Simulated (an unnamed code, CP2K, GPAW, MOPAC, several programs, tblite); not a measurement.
What each method gives for Cu₃NbTe₄ (P-43m)

Cu₃NbTe₄ (P-43m) from a database of computed structures, relaxed with r2SCAN in the unnamed code, was computed with several methods. Space group P-43m (No. 215), cubic; a = 5.964 Å in the conventional setting, 26.52 Å³ an atom. Nb is surrounded by 4 Te at 2.65 Å; Cu is surrounded by 4 Te at 2.61 Å; Te is surrounded by 3 Cu at 2.61 Å and 1 Nb at 2.65 Å. The values are computed, spin-unpolarised, and not measurements.

```
CELL_PARAMETERS angstrom
5.96389 0.00000 0.00000
0.00000 5.96389 0.00000
0.00000 0.00000 5.96389
ATOMIC_POSITIONS crystal
Nb 0.00000 0.00000 0.00000
Cu 0.00000 0.00000 0.50000
Cu 0.00000 0.50000 0.00000
Cu 0.50000 0.00000 0.00000
Te 0.74347 0.74347 0.25653
Te 0.74347 0.25653 0.74347
Te 0.25653 0.74347 0.74347
Te 0.25653 0.25653 0.25653
```

Gaps and times are for a single point on this cell; volume and bulk modulus come from each method's own relaxation or energy curve at fixed shape, which is too stiff where a cell has free coordinates or axes. Times are rough, from shared hosts (Arm Neoverse V2), and each method has its own mesh and cell size. A double dagger marks a value from a curve with shape and coordinates held. PM7 (MOPAC) and PM6 (MOPAC): levels, charges or heat of formation failed a check of plausibility, so no values are given. PM6 (MOPAC), PM7 (MOPAC), GFN1-xTB (tblite), GFN2-xTB (tblite) treat a cluster of cells at its zone centre, which samples few k points: where these miss a band edge, the gap comes out too large for that reason alone. Gaps from k meshes are read at a limited set of points (mesh, symmetry points, PBE's band edges), so each method's own least gap may be somewhat smaller. xTB and the PM methods were fitted mostly to molecules, and can miss a solid's gap by electronvolts. Minimal bases can be far off for gaps. GLLB-SC's gap includes the derivative discontinuity. d marks a direct gap, i an indirect one (no mark: not told apart), a dash a value that wasn't computed or didn't pass its checks.

```tsv
method	kind	gap (eV)	own volume (Å³/atom)	bulk modulus (GPa)	atoms computed	processor time
GFN1-xTB (tblite)	tight binding	0.95	26.28‡	74‡	64	–
light PBE (260 eV, its own mesh)	light plane-wave	0.94 i	–	–	8	5.5 s
PM7 (MOPAC)	semi-empirical	–	–	–	64	–
GFN2-xTB (tblite)	tight binding	1.09	–	–	64	–
PBE/SZV (CP2K)	small basis	1.28 i	28.87‡	61‡	8	–
PBE	semilocal	0.97 i	27.14	63‡	8	23 s
r2SCAN	semilocal	1.12 i	26.52	69‡	8	45 s
PM6 (MOPAC)	semi-empirical	–	–	–	64	–
PBE/DZVP (CP2K)	small basis	0.96 i	27.63‡	64‡	8	–
GLLB-SC (GPAW)	model potential	1.58	–	–	8	–
```

Against r2SCAN (1.12 eV) the nearest gap at the points sampled is that of GFN2-xTB (tblite) (-0.03 eV) and the farthest that of GLLB-SC (GPAW) (+0.45 eV). r2SCAN is only a yardstick of convenience: semilocal gaps usually lie below measured ones, which GLLB-SC and hybrids aim to mend.

Volumes against r2SCAN's: PBE +2.3 %.

No spin-orbit coupling is included; it can move band edges with weight on the heavy atoms by tenths of an eV.
